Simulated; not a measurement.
## Two inputs for YF₃

Cell: an entry of the Crystallography Open Database (COD), taken as it stands.

```cif
data_YF3
_symmetry_space_group_name_H-M 'Pnma'
_symmetry_Int_Tables_number 62
_cell_length_a 6.3537
_cell_length_b 6.8545
_cell_length_c 4.3953
_cell_angle_alpha 90.000
_cell_angle_beta 90.000
_cell_angle_gamma 90.000
loop_
_atom_site_label
_atom_site_type_symbol
_atom_site_symmetry_multiplicity
_atom_site_Wyckoff_symbol
_atom_site_fract_x
_atom_site_fract_y
_atom_site_fract_z
Y Y 4 c 0.3673 0.2500 0.0591
F5 F 4 c 0.5227 0.2500 0.5910
F9 F 8 d 0.1652 0.0643 0.3755
```

One atom of each set is listed.

Reference run. Computed with an electronic-structure code: DFT, PBE, plane waves and PAW, scalar-relativistic, 420 eV cutoff, Γ-centred 3×3×5 k-points, Fermi–Dirac smearing 0.02 eV.

Q: The input is changed as follows: `hamiltonian.hubbard`: not typed → {sites: [{species: Y, l: d, u_eff: 3.0}], double_counting: amf}; `total_charge`: not typed → -1; `basis.ecutwfc`: not typed → 400 eV. What happens to V_zz (10²¹ V/m²) and η?

A: 

| site | V_zz reference | η reference | V_zz changed | η changed |
| --- | --- | --- | --- | --- |
| Y | 6.83 | 0.68 | -6.48 | 0.60 |
| F5 | -5.52 | 0.42 | -4.90 | 0.40 |
| F9 | -5.23 | 0.43 | -4.86 | 0.44 |

The largest change of V_zz along a kept axis is on F5, from -5.52 to -4.90. The whole tensor moves most on Y, by 2.39 along its most changed direction. In per cent, |V_zz| changes by -11 to -7 on F (all sites that start above 2, bar those whose gradient vanishes or changes sign or whose main axis turns by over 40°). On Y the largest principal value lies along another axis in the second run, so the two V_zz can't be compared directly. The changed cell holds a charge of -1 on a uniform background, so it isn't the neutral crystal. It has an odd number of electrons and no spin polarisation, so the extra carrier is shared by both spins and spread out, where a real one carries spin and can localise. At these positions the changed run has forces up to 0.3 eV/Å, so its atoms aren't at their own equilibrium. The gap no longer holds the Fermi energy in the changed run, so its gradients also hang on the k-mesh and the smearing. SCF iterations: 6 and 11. New warnings: cutoff below recommended, filled band counts differ across k points. In the changed run the cutoff of 400 eV lies below the one recommended for these PAW files, so its values aren't converged ones.

On the reference run: At this cell the principal stresses reach 5 GPa in size with PBE, which can matter for small gradients. Without spin–orbit coupling (the program notes it for Y) the gradients can shift by some per cent, and by up to a factor of two, as the program warns.

Run times: of two timed runs behind this (inputs of 16 atoms), the shorter took 15 s of wall time and the longer 21 s, on one thread of Intel Xeon Platinum 8259CL (Skylake/Cascade Lake). Launch command: `dft run input.yaml --threads 1 --pin off --max-ram 2560MiB --backend cpu --events-out ev --progress --plain --runs-dir out`. The hosts were shared, so the times are rough. The program was a development build.
